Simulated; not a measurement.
MnNi3: the effect of functional

The system is MnNi3.

```
CELL_PARAMETERS angstrom
3.64028 0.00000 0.00000
0.00000 3.64028 0.00000
0.00000 0.00000 3.64028
ATOMIC_POSITIONS crystal
Ni 0.50000 0.50000 0.00000
Ni 0.50000 0.00000 0.50000
Ni 0.00000 0.50000 0.50000
Mn 0.00000 0.00000 0.00000
```

The cell isn't the ideal one: volume scaled by 1.04.

Alike in all runs:

| Item | Value |
| --- | --- |
| Program | unnamed code |
| Task | single point |
| Potentials or basis | all-electron LAPW, scalar-relativistic |
| Cutoff | 265 eV (chosen from the basis error) |
| Basis error allowed | 0.002 eV/atom |
| k mesh | 7 × 7 × 7 |
| Occupations | fermi-dirac, width 0.05 eV |
| Spin | collinear spin, ferromagnetic start |
| Starting moments | [1.0, 1.0, 1.0, 4.0] μB |

```tsv
functional	pressure (GPa)	moment (μB)
LDA	-25.0	4.76
PBEsol	?	?
r2SCAN	-11.7	5.77
```

Q: What does the run with functional PBEsol give?

A: Pressure -18.0 GPa; moment 4.95 μB.

Wall times with 4 atoms in the input: PBEsol single point, 6.3 s; LDA single point, 6.5 s; r2SCAN single point, 13 s. They ran on 4 threads of Intel Xeon 6975P-C (Granite Rapids). This isn't a like-for-like benchmark. The hosts were shared with other jobs. The program was a development build.
